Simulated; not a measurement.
Crystal: LuAs.

```xyz
2
Lattice="0.0000 2.8382 2.8382 2.8382 0.0000 2.8382 2.8382 2.8382 0.0000" Properties=species:S:1:pos:R:3 pbc="T T T"
Lu    2.8382    2.8382    2.8382
As    0.0000    0.0000    0.0000
```

The cell is a database's computed one.

Base run:

```yaml
Program: an electronic-structure code
Functional: PBEsol
Potentials_or_basis: all-electron PAW datasets made for the crystal
Cutoff: 340 eV
Density_cutoff: 1360 eV
k_mesh: 8 × 8 × 8
Occupations: fermi-dirac, width 0.05 eV
Spin: no spin polarisation
```

Its results: pressure -2.8 GPa.

Q: After a change of settings the same cell gave: pressure 1.1 GPa. Which change was it?
A. potentials or basis from all-electron PAW datasets made for the crystal to all-electron LAPW, non-relativistic; cutoff from 340 eV to 242 eV; density cutoff from 1360 eV to 967 eV
B. potentials or basis from all-electron PAW datasets made for the crystal to all-electron LAPW, inner shells corrected to Dirac's equation; cutoff from 340 eV to 244 eV; density cutoff from 1360 eV to 977 eV
C. functional from PBEsol to BLYP; potentials or basis from all-electron PAW datasets made for the crystal to all-electron LAPW, scalar-relativistic; cutoff from 340 eV to 244 eV; density cutoff from 1360 eV to 978 eV
D. potentials or basis from all-electron PAW datasets made for the crystal to all-electron LAPW, scalar-relativistic; cutoff from 340 eV to 244 eV; density cutoff from 1360 eV to 977 eV

A: A.

Caveats: relativity is left out, which matters for the heavier elements (some runs).

Not every run made on this cell is shown here.

Run times: 8 timed runs behind this (inputs of 2 atoms) needed 12 to 23 s of wall time each (median 17 s), on one thread of various AMD EPYC and Arm Neoverse processors. For example: PBEsol single point (2 runs), 12 s each; PBEsol band structure (3 runs), 16 to 23 s each; BLYP band structure, 20 s. This isn't a like-for-like benchmark. The hosts were shared with other jobs. The program was a development build.
